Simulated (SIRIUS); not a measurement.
# BaO (Fm-3m) in SIRIUS: notebook

Aim: see how the results for BaO move with the level of theory and the settings. Levels: PBE, PBEsol. Tasks: single point, equation of state.

All numbers are computed with SIRIUS, more than one build; they aren't measurements. Logs are shortened: lines on timing, memory, paths and dates and some standing lists are left out, and cuts for length are marked. The log counts tension as positive stress, the text compression.

## Step 1: The crystal as given

The structure is cubic, space group Fm-3m (No. 225). The conventional cell has a = 5.500 Å, b = 5.500 Å, c = 5.500 Å, α = 90.00°, β = 90.00°, γ = 90.00°. Ba (site symmetry m-3m) is surrounded by 6 O at 2.75 Å. O (site symmetry m-3m) has 6 Ba at 2.75 Å as nearest neighbours.

## Step 2: Single point, PBE, 19.55 Å³/atom (volume scaled by 0.94)

Contents of sirius.json:

```json
{
  "control": {
    "processing_unit": "cpu",
    "verbosity": 2,
    "num_bands_to_print": 15,
    "print_forces": true,
    "print_stress": true
  },
  "parameters": {
    "electronic_structure_method": "pseudopotential",
    "xc_functionals": ["XC_GGA_X_PBE", "XC_GGA_C_PBE"],
    "gk_cutoff": 9.2,
    "pw_cutoff": 18.4,
    "ngridk": [8, 8, 8],
    "shiftk": [0, 0, 0],
    "smearing": "fermi_dirac",
    "smearing_width": 0.0018374661,
    "num_bands": 15,
    "num_mag_dims": 0,
    "num_dft_iter": 100,
    "energy_tol": 1e-08,
    "density_tol": 1e-06
  },
  "iterative_solver": {
    "type": "davidson",
    "min_tolerance": 1e-10
  },
  "mixer": {
    "type": "anderson",
    "beta": 0.7,
    "max_history": 8
  },
  "settings": {
    "tol_ne": 1e-10
  },
  "unit_cell": {
    "lattice_vectors": [
      [0.0, 0.707106781187, 0.707106781187],
      [0.707106781187, 0.0, 0.707106781187],
      [0.707106781187, 0.707106781187, 0.0]
    ],
    "lattice_vectors_scale": 7.1992818527,
    "atom_coordinate_units": "lattice",
    "atom_types": ["Ba", "O"],
    "atom_files": {
      "O": "O.json",
      "Ba": "Ba.json"
    },
    "atoms": {
      "Ba": [
        [0.0, 0.0, 0.0]
      ],
      "O": [
        [0.5, 0.5, 0.5]
      ]
    }
  }
}
```

Potentials or basis: PseudoDojo 0.4.1 PBE standard (scalar relativistic).

Run with:

```console
$ upf_to_json O.upf
$ upf_to_json Ba.upf
$ OMP_NUM_THREADS=1 sirius.scf --input=sirius.json --output=out.json --task=0
```

Log:

```text
[info] SIRIUS version : 7.10.0
[info] number of MPI ranks           : 1
[info] MPI grid                      : 1 1
[info] maximum number of OMP threads : 1
[fft] FFT context for density and potential
[fft] =====================================
[fft]   comm size                             : 1
[fft]   plane wave cutoff                     : 18.4
[fft]   grid size                             : 45 45 45   total : 91125
[fft]   grid limits                           : -22 22   -22 22   -22 22
[fft]   number of G-vectors within the cutoff : 13863
[fft]   local number of G-vectors             : 13863
[fft]   number of G-shells                    : 758
[fft] FFT context for coarse grid
[fft] =====================================
[fft]   comm size                             : 1
[fft]   plane wave cutoff                     : 18.4
[fft]   grid size                             : 45 45 45   total : 91125
[fft]   grid limits                           : -22 22   -22 22   -22 22
[fft]   number of G-vectors within the cutoff : 13863
[fft]   local number of G-vectors             : 13863
[fft]   number of G-shells                    : 758
[unit cell] lattice vectors
[unit cell]   a1 :       0.0000000000      5.0906610177      5.0906610177
[unit cell]   a2 :       5.0906610177      0.0000000000      5.0906610177
[unit cell]   a3 :       5.0906610177      5.0906610177      0.0000000000
[unit cell] reciprocal lattice vectors
[unit cell]   b1 :      -0.6171286288      0.6171286288      0.6171286288
[unit cell]   b2 :       0.6171286288     -0.6171286288      0.6171286288
[unit cell]   b3 :       0.6171286288      0.6171286288     -0.6171286288
[unit cell] unit cell volume :       263.84722562 [a.u.^3]
[unit cell] 1/sqrt(omega)    :         0.06156356
[unit cell] MT volume        :         0.00000000 ( 0.00%)
[unit cell] IT volume        :       263.84722562 (100.00%)
[unit cell] number of atom types : 2
[unit cell] type id : 0 symbol : Ba mt_radius :  19.570000 num_atoms : 1
[unit cell] type id : 1 symbol :  O mt_radius :   9.350000 num_atoms : 1
[unit cell] total number of atoms : 2
[unit cell] number of symmetry classes : 2
[unit cell] number of PAW atoms : 0
[unit cell] atom id  type id  class id             position                      vector_field
[unit cell] ------------------------------------------------------------------------------------------
[unit cell]      0        0        0      0.00000   0.00000   0.00000      0.00000   0.00000   0.00000
[unit cell]      1        1        1      0.50000   0.50000   0.50000      0.00000   0.00000   0.00000
[unit cell] atom id         position (Cartesian, a.u.)
[unit cell] ---------------------------------------------
[unit cell]      0       0.000000    0.000000    0.000000
[unit cell]      1       5.090661    5.090661    5.090661
[unit cell] class id : 0 atom id : 0
[unit cell] class id : 1 atom id : 1
[unit cell] minimum bond length:     5.090661
[unit cell] total number of pseudo wave-functions: 9
[sym] space group number   : 225
[sym] international symbol : Fm-3m
[sym] Hall symbol          : -F 4 2 3
[sym] space group transformation matrix :
[sym]   0.0000  0.5000  0.5000
[sym]   0.5000  0.0000  0.5000
[sym]   0.5000  0.5000  0.0000
[sym] space group origin shift :
[sym]   0.0000  0.0000  0.0000
[sym] number of space group operations  : 48
[sym] number of magnetic group operations : 48
[sym] metric tensor error: 0.0000e+00
[sym] rotation matrix error: 3.1638e-17
[sym] symmetry operations
[... list of symmetry operations ...]
[atom type] label          : Ba
[atom type] --------------------------------------------------------------------------------
[atom type] symbol         : Ba
[atom type] name           :
[atom type] zn             : 10
[atom type] mass           : 0
[atom type] mt_radius      : 19.57
[atom type] num_mt_points  : 1958
[atom type] grid_origin    : 0
[atom type] grid_name      : external
[... 330 lines left out ...]
[find] bands are converged : true
[find] iterative solver converged : false
[find] +------------------------------+
[find] | SCF iteration  18 out of 100|
[find] +------------------------------+
[diagonalize] iterative solver tolerance (occupied, empty): 1.16784e-10 1.16784e-10
[diagonalize] average number of iterations: 1.13793
[diagonalize] Lowest band energies
[diagonalize] ik:    0   -0.590665   -0.196365   -0.014183   -0.014183   -0.014183    0.340165    0.340165    0.340165    0.507656    0.533607    0.533607    0.533607    0.624931    0.624931    0.710965
[diagonalize] ik:    1   -0.588817   -0.201610   -0.015612   -0.014955   -0.014955    0.327739    0.331990    0.331990    0.525189    0.535143    0.545003    0.545003    0.641439    0.641439    0.749412
[diagonalize] ik:    2   -0.584200   -0.214300   -0.018820   -0.016767   -0.016767    0.304010    0.314663    0.314663    0.524908    0.576200    0.576200    0.593336    0.682000    0.682000    0.832241
[diagonalize] ik:    3   -0.579344   -0.227045   -0.021714   -0.018511   -0.018511    0.284743    0.299758    0.299758    0.537699    0.615320    0.615320    0.652246    0.732183    0.732183    0.881194
[diagonalize] ik:    4   -0.577254   -0.232347   -0.022829   -0.019213   -0.019213    0.277549    0.294110    0.294110    0.547017    0.635187    0.635187    0.674735    0.772312    0.772312    0.844772
[diagonalize] ...
[diagonalize] ik:   24   -0.575740   -0.215637   -0.057843   -0.044306   -0.026611    0.321028    0.333044    0.346965    0.465090    0.610279    0.638552    0.693014    0.710549    0.783671    0.854249
[diagonalize] ik:   25   -0.574097   -0.217668   -0.064851   -0.050160   -0.020856    0.305974    0.341829    0.347528    0.497492    0.580562    0.637311    0.705515    0.739343    0.819657    0.839031
[diagonalize] ik:   26   -0.574640   -0.220521   -0.058953   -0.046659   -0.017680    0.297627    0.326180    0.349835    0.536064    0.548567    0.645018    0.681189    0.739421    0.803051    0.882045
[diagonalize] ik:   27   -0.573648   -0.211745   -0.077229   -0.048338   -0.029117    0.325140    0.350076    0.359932    0.456001    0.614951    0.628804    0.721126    0.740393    0.813868    0.840254
[diagonalize] ik:   28   -0.573486   -0.216195   -0.063591   -0.063591   -0.016462    0.301122    0.353167    0.353167    0.530662    0.530662    0.628843    0.740898    0.741550    0.819887    0.862904
[find] Charges and magnetic moments
[find] --------------------------------------------------------------------------------
[find] total charge          : 16.000000
[find] Energy
[find] --------------------------------------------------------------------------------
[find] valence_eval_sum               :       0.12994705
[find] <rho|V^{XC}>                   :     -10.03558277
[find] <rho|E^{XC}>                   :     -10.96804615
[find] <mag|B^{XC}>                   :       0.00000000
[find] <rho|V^{H}>                    :      13.75878155
[find] one-electron contribution      :      -3.59325173 (Ha),      -7.18650345 (Ry)
[find] hartree contribution           :       6.87939077
[find] xc contribution                :     -10.96804615
[find] ewald contribution             :     -37.04377416
[find] PAW contribution               :       0.00000000
[find] smearing (-TS)                 :      -0.00000000
[find] SCF correction                 :      -0.00000001
[find] Total energy                   :     -44.72568127 (Ha),     -89.45136254 (Ry)
[find] Free energy (E-TS)             :     -44.72568127 (Ha),     -89.45136254 (Ry)
[find] band gap (eV)                  :       1.69257514
[find] Efermi                         :       0.39496456
[find] iteration : 18, RMS : 4.596715436777e-10, energy difference : 8.171241461241e-13
[find] Hartree energy of density residual : 4.183207995643e-17
[find] bands are converged : true
[find] iterative solver converged : true
[find] converged after 19 SCF iterations!
[find] Charges and magnetic moments
[find] --------------------------------------------------------------------------------
[find] total charge          : 16.000000
[find] Energy
[find] --------------------------------------------------------------------------------
[find] valence_eval_sum               :       0.12994705
[find] <rho|V^{XC}>                   :     -10.03558277
[find] <rho|E^{XC}>                   :     -10.96804615
[find] <mag|B^{XC}>                   :       0.00000000
[find] <rho|V^{H}>                    :      13.75878155
[find] one-electron contribution      :      -3.59325173 (Ha),      -7.18650345 (Ry)
[find] hartree contribution           :       6.87939077
[find] xc contribution                :     -10.96804615
[find] ewald contribution             :     -37.04377416
[find] PAW contribution               :       0.00000000
[find] smearing (-TS)                 :      -0.00000000
[find] SCF correction                 :      -0.00000001
[find] Total energy                   :     -44.72568127 (Ha),     -89.45136254 (Ry)
[find] Free energy (E-TS)             :     -44.72568127 (Ha),     -89.45136254 (Ry)
[find] band gap (eV)                  :       1.69257514
[find] Efermi                         :       0.39496456
[ground_state] === stress tensor components [kbar] ===
[ground_state] === stress_kin ===
[ground_state] -13159.927513   -0.000000   -0.000000
[ground_state]    -0.000000-13159.927513    0.000000
[ground_state]    -0.000000    0.000000-13159.927513
[ground_state] === stress_har ===
[ground_state] -2557.018079   -0.000000    0.000000
[ground_state]    -0.000000-2557.018079    0.000000
[ground_state]     0.000000    0.000000-2557.018079
[ground_state] === stress_ewald ===
[ground_state] 13768.893695    0.000000   -0.000000
[ground_state]     0.00000013768.893695   -0.000000
[ground_state]    -0.000000   -0.00000013768.893695
[ground_state] === stress_vloc ===
[ground_state]  2056.155928    0.000000    0.000000
[ground_state]     0.000000 2056.155928   -0.000000
[ground_state]     0.000000   -0.000000 2056.155928
[ground_state] === stress_xc ===
[ground_state]  -899.266530   -0.000000    0.000000
[ground_state]    -0.000000 -899.266530    0.000000
[ground_state]     0.000000    0.000000 -899.266530
[ground_state] === stress_core ===
[ground_state]  4209.852887    0.000000    0.000000
[ground_state]     0.000000 4209.852887   -0.000000
[ground_state]     0.000000   -0.000000 4209.852887
[ground_state] === stress_nonloc ===
[ground_state] -3516.938244   -0.000000    0.000000
[ground_state]    -0.000000-3516.938244    0.000000
[ground_state]     0.000000    0.000000-3516.938244
[ground_state] === stress_us_nl ===
[ground_state] -3516.938244   -0.000000    0.000000
[ground_state]    -0.000000-3516.938244    0.000000
[ground_state]     0.000000    0.000000-3516.938244
[ground_state] === stress_total ===
[ground_state]   -98.247855    0.000000   -0.000000
[ground_state]     0.000000  -98.247855   -0.000000
[ground_state]    -0.000000   -0.000000  -98.247855
[ground_state] ==== total Forces in Ha/bohr =====
[ground_state] atom:    0, force:       0.0000000      0.0000000      0.0000000
[ground_state] atom:    1, force:       0.0000000      0.0000000      0.0000000
[ground_state] ==== ultrasoft contribution from Qij =====
[ground_state] atom:    0, force:       0.0000000      0.0000000      0.0000000
[ground_state] atom:    1, force:       0.0000000      0.0000000      0.0000000
[ground_state] ==== non-local contribution from Beta-projector =====
[ground_state] atom:    0, force:       0.0000000      0.0000000      0.0000000
[ground_state] atom:    1, force:       0.0000000      0.0000000      0.0000000
[ground_state] ==== contribution from local potential =====
[ground_state] atom:    0, force:       0.0000000      0.0000000      0.0000000
[ground_state] atom:    1, force:       0.0000000      0.0000000      0.0000000
[ground_state] ==== contribution from core density =====
[ground_state] atom:    0, force:       0.0000000      0.0000000      0.0000000
[ground_state] atom:    1, force:       0.0000000      0.0000000      0.0000000
[ground_state] ==== Ewald forces from ions =====
[ground_state] atom:    0, force:       0.0000000      0.0000000      0.0000000
[ground_state] atom:    1, force:       0.0000000      0.0000000      0.0000000
[~DFT_ground_state] local op. applied: 17478
[~DFT_ground_state] evp. work count: 4715.22
[~DFT_ground_state] number of iterative solver steps: 1203
```

Run time: 43 s. Hardware: 1 thread of Arm Neoverse V2, shared host; peak memory 0.3 GiB.

What came out:

- Free energy: -1217.0478 eV
- Pressure: 9.8 GPa
- Band gap on the k mesh: 1.69 eV

Caveat: this release of the barium file is off; spin-orbit coupling is left out, which moves the levels of the heavy elements.

## Step 3: Single point, PBE, 19.97 Å³/atom (volume scaled by 0.96)

Changes to sirius.json since step 2:

```diff
@@ -41,3 +41,3 @@
     ],
-    "lattice_vectors_scale": 7.1992818527,
+    "lattice_vectors_scale": 7.2499826911,
     "atom_coordinate_units": "lattice",
```

Potentials or basis: PseudoDojo 0.4.1 PBE standard (scalar relativistic).

Run with:

```console
$ upf_to_json O.upf
$ upf_to_json Ba.upf
$ OMP_NUM_THREADS=1 sirius.scf --input=sirius.json --output=out.json --task=0
```

It took 45 s on 1 thread of Arm Neoverse V2, shared host; peak memory 0.31 GiB.

The run converged. Its results:

| Item | Value |
| --- | --- |
| Free energy | -1217.0929 eV |
| Pressure | 7.6 GPa |
| Band gap on the k mesh | 1.78 eV |

Caveat: this release of the barium file is off; spin-orbit coupling is left out, which moves the levels of the heavy elements.

(Continued in part 2 of 2.)
